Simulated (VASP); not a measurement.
EuMg2Sb2:

```
Eu Sb Mg
1.0
     4.69500    0.00000    0.00000
    -2.34750    4.06599    0.00000
     0.00000    0.00000    7.72400
Eu Sb Mg
1 2 2
Direct
  0.00000 0.00000 0.00000
  0.33333 0.66667 0.25290
  0.66667 0.33333 0.74710
  0.66667 0.33333 0.36920
  0.33333 0.66667 0.63080
```

```yaml
Program: VASP 6.6.1
Task: single point
Functional: PBEsol
Potentials_or_basis: VASP PAW PBE potentials, release 64 (Eu, Sb, Mg)
Cutoff: 520 eV
k_mesh: 7 × 7 × 4
Occupations: fermi-dirac, width 0.05 eV
Spin: collinear spin, ferromagnetic start
Starting_moments: "[7.0, 0.0, 0.0, 0.0, 0.0] μB"
```

On this cell: pressure -1.3 GPa; largest force 0.218 eV/Å; net moment 7.00 μB per cell; site moments Eu +6.62; Sb -0.02; Mg -0.00 μB; band gap on the k mesh none (metal or under the smearing width).

The same run follows on a disturbed copy (atoms moved at random, drawn with an rms of 0.05 Å):

```xyz
5
Lattice="4.6950 0.0000 0.0000 -2.3475 4.0660 0.0000 0.0000 0.0000 7.7240" Properties=species:S:1:pos:R:3 pbc="T T T"
Eu    0.0373   -0.0477    0.0491
Sb   -0.0338    2.7099    1.9561
Sb    2.2947    1.3123    5.8037
Mg    2.3303    1.3384    2.8510
Mg    0.0194    2.7431    4.8745
```

Question: What does the disturbed cell give?

Answer: The energy (extrapolated to zero smearing) moves by +5.3 meV/atom; pressure -1.3 GPa; largest force 0.408 eV/Å; net moment 7.00 μB per cell; site moments Eu +6.62; Sb -0.02; Mg -0.00 μB; band gap on the k mesh none (metal or under the smearing width).

Forces in eV/Å, atoms in the order of the input:
```
Eu  -0.189  0.067 -0.162
Sb   0.146 -0.120 -0.131
Sb   0.287  0.263  0.122
Mg  -0.040  0.065  0.091
Mg  -0.205 -0.274  0.080
```

Stress tensor (GPa, compression positive):
```
-1.33 -0.19  0.11
-0.19 -0.74  0.11
 0.11  0.11 -1.89
```

Caveats: the PAW data sets were made with another functional, which shifts forces and pressure a little; spin-orbit coupling is left out, which moves the levels of the heavy elements; a cell with one magnetic atom can't hold antiferromagnetic order, which such compounds often take; without U or exact exchange the f levels are misplaced, which can close gaps and shift moments and volumes.

Of two timed runs behind this (PBEsol single point; inputs of 5 atoms), the shorter needed 5.7 min of wall time and the longer 21 min, on 2 MPI ranks of AMD EPYC 7R13 (Zen 3). Launch command: `mpirun -np 2 vasp_std > vasp.out`. The hosts were shared, so the times are rough.
